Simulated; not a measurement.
# YbS: the cost of one run

Method: DFT PBE+U (U_eff = 6 eV on Yb 4f), scalar-relativistic, plane waves, PAW.

### Step 1. The system as given

It takes space group Fm-3m (No. 225, cubic). The conventional cell has a = 5.677 Å, b = 5.677 Å, c = 5.677 Å, α = 90.00°, β = 90.00°, γ = 90.00°. Around Yb (site symmetry m-3m) lie 6 S at 2.84 Å. S (site symmetry m-3m) has 6 Yb at 2.84 Å as nearest neighbours.

As a file:

```cif
data_structure
_symmetry_space_group_name_H-M 'Fm-3m'
_symmetry_Int_Tables_number 225
_cell_length_a 5.6770
_cell_length_b 5.6770
_cell_length_c 5.6770
_cell_angle_alpha 90.000
_cell_angle_beta 90.000
_cell_angle_gamma 90.000
_cell_volume 182.96
loop_
_atom_site_label
_atom_site_type_symbol
_atom_site_symmetry_multiplicity
_atom_site_Wyckoff_symbol
_atom_site_fract_x
_atom_site_fract_y
_atom_site_fract_z
_atom_site_occupancy
Yb1 Yb 4 b 0.50000 0.00000 0.00000 1
S1 S 4 a 0.00000 0.00000 0.00000 1
```

### Step 2. First run, at the start cell

The input, input.yaml:

```yaml
crystal:
  lattice:
    - [0.0, 2.8385, 2.8385]
    - [2.8385, 0.0, 2.8385]
    - [2.8385, 2.8385, 0.0]
  atoms:
    - { symbol: Yb, position: [0.5, 0.5, 0.5] }
    - { symbol: S, position: [0.0, 0.0, 0.0] }
basis:
  ecutwfc: 420
  ecutrho_ratio: 4
kpoints:
  mp_grid: { grid: [10, 10, 10] }
hamiltonian:
  xc: pbe
  hubbard: { sites: [{ species: Yb, l: f, u_eff: 6.0 }] }
scf:
  occupations: { method: gaussian, width: 0.05 }
output:
  forces: true
  stress: true
  eigenvalues: true
  populations: true
  hubbard: { sites: [{ species: Yb, l: f }] }
```

Started as:

```
$ dft run input.yaml --threads 4 --pin off --max-ram 10240MiB --backend cpu --events-out ev --progress --plain --runs-dir out
```

**Question.** How long does this run take on 4 threads of Intel Xeon at 2.50GHz (Skylake/Cascade Lake), shared host, and how much memory does it need?

About 20 s, with a peak of 0.41 GiB.
